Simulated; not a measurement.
**Formation energy of Ir2P**

Computed with an electronic-structure code (plane waves, PAW, 420 eV cutoff): PBE with spin–orbit coupling, two-component spinors, 10×10×10 k-mesh, Gaussian smearing of 0.05 eV; PAW files: the program's generated set soft_2.

The chain of runs began from a cell as deposited in COD, expanded in volume.

It takes space group Fm-3m (No. 225, cubic). The conventional cell has a = 5.587 Å, b = 5.587 Å, c = 5.587 Å, α = 90.00°, β = 90.00°, γ = 90.00°. P (site symmetry m-3m) is surrounded by 8 Ir at 2.42 Å. Around Ir (site symmetry -43m) lie 4 P at 2.42 Å. (Neighbours are counted to 15 % beyond the shortest distance.)

The elements were computed in their standard states with the same datasets, cutoff and functional. Total energies depend on the potentials used, so only differences within one code and one set of settings carry meaning.

Energy of the relaxed cell (3 atoms, smearing extrapolated to zero): -24691.118 eV. Elements, in eV/atom: P -755.678, Ir -11967.176.

Task: What is the formation energy?

Result: [-24691.118 − (1 × -755.678 + 2 × -11967.176)] / 3 = -0.36 eV/atom, or -35 kJ per mole of atoms.

The value is for 0 K, without zero-point energy. A negative value shows stability against the elements alone, not against other compounds or structures.

With 39 valence electrons in the calculation's cell and no magnetic order, the Kramers pairs of bands, two electrons each, can't all be full or empty: band theory demands a metal. (Only strong correlation, outside this picture, could make a Mott insulator of it.)

Timing: the run behind this (3 atoms in its input, 3 SCF iterations) took 44 s of wall time on 4 threads of Arm Neoverse V1, with a peak memory of 0.76 GiB. The command was `dft run input.yaml --threads 4 --pin off --max-ram 7168MiB --backend cpu --events-out ev --progress --plain --runs-dir out`. The host was shared with other jobs. The program was a development build.
